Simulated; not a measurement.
**CaSnF6: the band gap up the ladder of functionals**

One table from this session's results is given with a row withheld; the runs are named, their logs left out.

Code: an electronic-structure code. PAW datasets, plane waves. (Simulation; spin polarisation is off.)

### Starting point

The cell was relaxed beforehand with r2SCAN.

Space group Fm-3m (No. 225), cubic; a = 8.427 Å in the conventional setting, 18.70 Å³ an atom. Near Ca stand 6 F at 2.24 Å; near Sn stand 6 F at 1.97 Å; near F stand 1 Sn at 1.97 Å and 1 Ca at 2.24 Å.

As a file:

```xyz
8
Lattice="0.0000 4.2133 4.2133 4.2133 0.0000 4.2133 4.2133 4.2133 0.0000" Properties=species:S:1:pos:R:3 pbc="T T T"
Ca    0.0000    0.0000    0.0000
Sn    4.2133    4.2133    4.2133
F     4.2133    4.2133    6.1817
F     4.2133    6.1817    4.2133
F     4.2133    4.2133    2.2450
F     6.1817    4.2133    4.2133
F     2.2450    4.2133    4.2133
F     4.2133    2.2450    4.2133
```

The first run:

Contents of input.yaml:

```yaml
crystal:
  lattice:
    - [0.0, 4.213332704, 4.213332704]
    - [4.213332704, 0.0, 4.213332704]
    - [4.213332704, 4.213332704, 0.0]
  atoms:
    - { symbol: Ca, position: [0.0, 0.0, 0.0] }
    - { symbol: Sn, position: [0.5, 0.5, 0.5] }
    - { symbol: F, position: [0.7335882469, 0.7335882469, 0.2664117531] }
    - { symbol: F, position: [0.7335882469, 0.2664117531, 0.7335882469] }
    - { symbol: F, position: [0.2664117531, 0.2664117531, 0.7335882469] }
    - { symbol: F, position: [0.2664117531, 0.7335882469, 0.7335882469] }
    - { symbol: F, position: [0.7335882469, 0.2664117531, 0.2664117531] }
    - { symbol: F, position: [0.2664117531, 0.7335882469, 0.2664117531] }
kpoints:
  mp_grid: { grid: [6, 6, 6] }
  band_path:
    path:
      - [[0.0, 0.0, 0.0], [0.5, 5.215299487467e-35, 0.5], [0.625, 0.25, 0.625]]
      - [[0.375, 0.375, 0.75], [0.0, 0.0, 0.0], [0.5, 0.5, 0.5], [0.5, 0.25, 0.75], [0.5, 5.215299487467e-35, 0.5]]
    npoints: 10
hamiltonian:
  xc: pbe
scf:
  occupations: { method: fermi_dirac, width: 0.02 }
  n_extra_bands: 6
output:
  forces: true
  stress: true
  eigenvalues: true
```

Started as:

```
dft run input.yaml --threads 4 --pin off --max-ram 5529MiB --backend cpu --events-out ev --progress --plain --runs-dir out
```

Steps of the session up to this table: PBE bands along the symmetry lines; r2SCAN at the same geometry; HSE06; PBE+SOC; PBE0 at the same geometry.

One table of the session follows, with a row left open; its other results are not shown here.

| level | gap (eV) |
| --- | --- |
| PBE | 5.80 |
| r2SCAN | 6.67 |
| HSE06 | 8.09 |
| PBE+SOC | 5.79 |
| PBE0 | ? |

Estimate the missing values for PBE0.

The run gave: gap (eV): 8.87. In the column «gap (eV)» it is the highest.

Meshes: PBE 6×6×6, r2SCAN 6×6×6, HSE06 4×4×4, PBE+SOC 6×6×6, PBE0 4×4×4

What this shows: The gap runs from 5.79 eV (PBE+SOC) to 8.87 eV (PBE0). PBE reaches 72 % of the HSE06 value, and r2SCAN 82 %. PBE0 lies 0.78 eV above HSE06, which differs from it by screening the long-range exchange.

Limits of these values: Warnings in the runs' records: stress exchange threshold loose, stress scf threshold loose, xc potential rough in thin density.

Cost: 5 timed runs behind this (inputs of 8 atoms) took 4 to 76 s of wall time each (median 23 s), on 4 threads of Arm Neoverse V1. Among them: PBE band structure, 4 s; r2SCAN single point, 7.1 s; PBE0 single point, 73 s; HSE06 single point, 76 s. The times give a sense of scale, and aren't a controlled comparison. The hosts were shared, so the times are rough. The program was a development build.
